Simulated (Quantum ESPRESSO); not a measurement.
Runs of Quantum ESPRESSO 7.5 on CSO. The structure is trigonal, space group R3m (No. 160). The conventional cell has a = 6.588 Å, b = 6.588 Å, c = 6.071 Å, α = 90.00°, β = 90.00°, γ = 120.00°. Around S (site symmetry 3m) lie 1 C at 1.56 Å. Around O (site symmetry 3m) lie 1 C at 1.18 Å. C (site symmetry 3m) is surrounded by 1 O at 1.18 Å. The cell comes from a database or a generator and needn't be the stable form of this composition.

| task | level | potentials or basis | k mesh | cutoff (eV) | SCF threshold | symmetry | form of the LDA correlation | mesh quality | gap on the mesh (eV) | pressure (GPa) | V0 of scaled cells (Å³/atom) | B0 (GPa) | largest force (eV/Å) |
| --- | --- | --- | --- | --- | --- | --- | --- | --- | --- | --- | --- | --- | --- |
| equation of state | PBEsol | GBRV 1.5 PBEsol | 7 × 7 × 7 | 612 | 6e-10 Ry | - | - | not flagged | - | - | 25.18 | 65 | - |
| equation of state | r2SCAN | SG15 PBE 1.2 | 4 × 4 × 4 | 1197 | 1e-08 Ry | off | - | coarse | - | - | (b) | 67 | - |
| band structure | r2SCAN | SG15 PBE 1.2 | 5 × 5 × 5 | 1197 | 1e-08 Ry | off | - | not flagged | 5.45 | (c) | - | - | 1.73 |
| band structure | PBEsol | GBRV 1.5 PBEsol | 7 × 7 × 7 | 612 | 6e-10 Ry | - | - | not flagged | 4.91 | (a) | - | - | 0.64 |
| equation of state | LDA | GBRV 1.5 LDA | 7 × 7 × 7 | 612 | 6e-10 Ry | - | PZ81 | not flagged | - | - | 24.53 | 69 | - |
| band structure | LDA | GBRV 1.5 LDA | 7 × 7 × 7 | 612 | 6e-10 Ry | - | PZ81 | not flagged | 4.79 | -2.2 | - | - | 1.10 |

Alike in all rows: no spin polarisation; cell as given; smearing fermi-dirac 0.05 eV.

Task: Fill in the values left out.

Result: (a) -0.5; (b) 24.64; (c) -1.8.

Caveats: some runs use coarse meshes; the cell was scaled at fixed shape and fractional positions, which overstates the stiffness of a crystal with free parameters, most of all of layers and chains (some runs); the potentials were made for another functional, which shifts forces and pressure (some runs); forces of over 1 eV/Å show positions far from the minimum, so gaps and moduli don't describe the material at rest (some runs).

A k mesh can miss the band edges.

Wall time of the runs with 3 atoms in the input: PBEsol band structure, 42 s; LDA band structure, 46 s; PBEsol equation of state, 2.6 min; LDA equation of state, 2.6 min; r2SCAN band structure, 5.4 min; r2SCAN equation of state, 19 min. They ran on 2 MPI ranks of Intel Xeon Platinum 8488C (Sapphire Rapids). Launch command of the longest: `OMP_NUM_THREADS=1 mpirun -n 2 pw.x -nk 2 -in pw.in > pw.out`. This isn't a like-for-like benchmark. The hosts were shared with other jobs, which can slow a run.
